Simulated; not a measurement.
InP (F-43m): r²SCAN against PBEsol and LDA

```yaml
crystal:
  lattice:
    - [0.00000, 2.95367, 2.95367]
    - [2.95367, 0.00000, 2.95367]
    - [2.95367, 2.95367, 0.00000]
  atoms:
    - { symbol: In, position: [0.00000, 0.00000, 0.00000] }
    - { symbol: P, position: [0.75000, 0.75000, 0.75000] }
```

This cell (25.77 Å³ an atom) was relaxed by PAW under r²SCAN, and each functional gets its own cell relaxed so. Quantity: Kohn-Sham band edges (generalised Kohn-Sham for r²SCAN; the gap between refined extrema, the direct gap on the fine mesh).

Runs: (1) r²SCAN, all-electron LAPW, scalar-relativistic; k mesh 6×6×6, fixed occupations, basis error target 1 meV/atom. (2) PBEsol, all-electron LAPW, scalar-relativistic; k mesh 6×6×6, fixed occupations, basis error target 1 meV/atom. (3) LDA, all-electron LAPW, scalar-relativistic; k mesh 8×8×8, fixed occupations, basis error target 1 meV/atom.

Under r²SCAN: gap = 1.03 eV, least direct gap = 1.03 eV, electron conductivity mass = 0.073 mₑ, ε∞ without local fields (PAW) = 9.85.

Which way does PBEsol move the volume, and by how much?

a = 5.878 Å, 25.39 Å³ an atom: 1.5 % smaller.

What does PBEsol give for these quantities?

```tsv
quantity	r²SCAN	PBEsol	change
gap	1.03 eV	0.56 eV	-45 %
least direct gap	1.03 eV	0.56 eV	-45 %
electron conductivity mass	0.073 mₑ	0.045 mₑ	-38 %
ε∞ without local fields (PAW)	9.85	12.18	+24 %
```

Which way does LDA move the volume, and by how much?

a = 5.827 Å, 24.74 Å³ an atom: 4.0 % smaller.

What does LDA give for these quantities?

```
                     quantity    r²SCAN       LDA  change
                          gap   1.03 eV   0.57 eV   -44 %
             least direct gap   1.03 eV   0.57 eV   -44 %
   electron conductivity mass  0.073 mₑ  0.045 mₑ   -38 %
ε∞ without local fields (PAW)      9.85     12.36   +25 %
```

Caveats: no spin-orbit coupling on heavy atoms; semilocal gaps are low, and light masses and ε∞ follow the gap.

Run times: 9 timed runs behind this (inputs of 2 atoms) took 6.4 to 99 s of wall time each (median 49 s), on one thread of various AMD EPYC and Arm Neoverse processors. Among them: PBEsol band structure (2 runs), 46 to 49 s each; LDA band structure (2 runs), 51 to 63 s each; r2SCAN band structure (2 runs), 61 to 99 s each. Launch command: `dft run input.yaml --threads 1 --pin off --max-ram 3072MiB --backend cpu --events-out ev --progress --plain --runs-dir out`. This isn't a like-for-like benchmark. The hosts were shared, so the times are rough. The program was a development build.
